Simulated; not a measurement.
## An input for K$_{2}$S$_{3}$

The cell (10 atoms) is K$_{2}$S$_{3}$ as an experimental structure (space group Cmc2_1). Source: COD entry 1527162; it may be a high-temperature, high-pressure or metastable form.

These are results of a development build ahead of 0.2.0, DFT, PBE, PAW, plane waves, scalar-relativistic, not measurements.

```yaml
crystal:
  lattice:
    - [3.6545, -4.957, 0.0]
    - [3.6545, 4.957, 0.0]
    - [0.0, 0.0, 7.473]
  atoms:
    - { symbol: K, position: [0.4268, 0.5732, 0.8371] }
    - { symbol: K, position: [0.5732, 0.4268, 0.3371] }
    - { symbol: S, position: [0.3873, 0.0663, 0.0] }
    - { symbol: S, position: [0.6127, 0.9337, 0.5] }
    - { symbol: S, position: [0.9337, 0.6127, 0.0] }
    - { symbol: S, position: [0.0663, 0.3873, 0.5] }
    - { symbol: S, position: [0.2059, 0.7941, 0.1577] }
    - { symbol: S, position: [0.7941, 0.2059, 0.6577] }
    - { symbol: K, position: [0.8943, 0.1057, 0.1145] }
    - { symbol: K, position: [0.1057, 0.8943, 0.6145] }
hamiltonian:
  xc: pbe
  pseudopotentials: { kind: paw }
basis:
  ecutwfc: 420
kpoints:
  mp_grid: { grid: [4, 4, 3] }
scf:
  occupations: { method: fermi_dirac, width: 0.02 }
  lower_state_search: "off"
  mixing: { beta: -0.3 }
output:
  forces: true
  stress: true
```

Gaps of semilocal functionals run low against measured ones.

Launched as:
```sh
dft run input.yaml --threads 2 --pin off --max-ram 5120MiB --backend cpu --events-out ev --progress --plain --runs-dir out
```

Machine: 2 threads of Intel(R) Xeon(R) Platinum 8488C (Sapphire Rapids) (shared host).

Question: Does the program run this input?

Answer: No, it refuses it: invalid value for `scf.mixing.beta`: must be finite and in (0, 1]; got -0.3

Question: What has to change?

Answer: The fault: negative β. The mixing step has to be positive. Without it the same cell converges in 6 iterations, with a gap of 1.34 eV on the k-mesh.
